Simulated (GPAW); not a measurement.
Runs of GPAW 26.7.0 on ScGa3. Symmetry: Pm-3m, No. 221, cubic system. Conventional cell: a = 4.095 Å, b = 4.095 Å, c = 4.095 Å, α = 90.00°, β = 90.00°, γ = 90.00°. Ga (site symmetry 4/mmm) is surrounded by 8 Ga at 2.90 Å and 4 Sc at 2.90 Å. Sc (site symmetry m-3m) is surrounded by 12 Ga at 2.90 Å. 

```csv
level,potentials or basis,optimizer,fmax,max steps,gap on the mesh (eV),pressure (GPa),relaxed volume (Å³/atom)
RPBE+D3(BJ),"the program's PAW data sets (release 1.2.1) made for this functional, pw",LBFGS,0.02 eV/Å,60,none,-0.1,13.87
PBEsol+D4,"PAW data sets generated in the run's folder for this functional, pw",FIRE,0.02 eV/Å,100,none,0.2,16.09
revPBE+D3(BJ),"the program's PAW data sets (release 1.2.1) made for this functional, pw",FIRE,0.01 eV/Å,100,none,0.1,(a)
RPBE+D4,"the program's PAW data sets (release 1.2.1) made for this functional, pw",FIRE,0.05 eV/Å,40,none,0.2,(b)
revPBE+D4,"the program's PAW data sets (release 1.2.1) made for this functional, pw",FIRE,0.05 eV/Å,40,none,0.2,16.34
```

Alike in all rows: task relaxation of cell and atoms; no spin polarisation; cell relaxed; k mesh 7 × 7 × 7; cutoff (eV) 600; smearing fermi-dirac 0.05 eV.

Q: Estimate the missing entries.

A: (a) 16.30; (b) 16.27.

Caveats: the real-space grid changes only in steps as the cell moves; pairwise dispersion overbinds metals, which lowers pressure and volume; the volume moved by over 15 % at a fixed basis, so the end points are rough (some runs); the volume moved by -19 % from the deposited cell, more than functionals usually miss (some runs).

A k mesh can miss the band edges, and the runs leave out spin-orbit coupling on Ga.

A gap of «none» marks a metal or a gap under the smearing width.

Runs at the PBE level aren't shown here.

Wall time of the runs with 4 atoms in the input: RPBE+D3(BJ) cell relaxation, 91 s; revPBE+D4 cell relaxation, 2.1 min; RPBE+D4 cell relaxation, 2.1 min; revPBE+D3(BJ) cell relaxation, 3.3 min; PBEsol+D4 cell relaxation, 4 min. They ran on one thread of Arm Neoverse V1. Each time covers all that its run computed. The hosts were shared with other jobs.
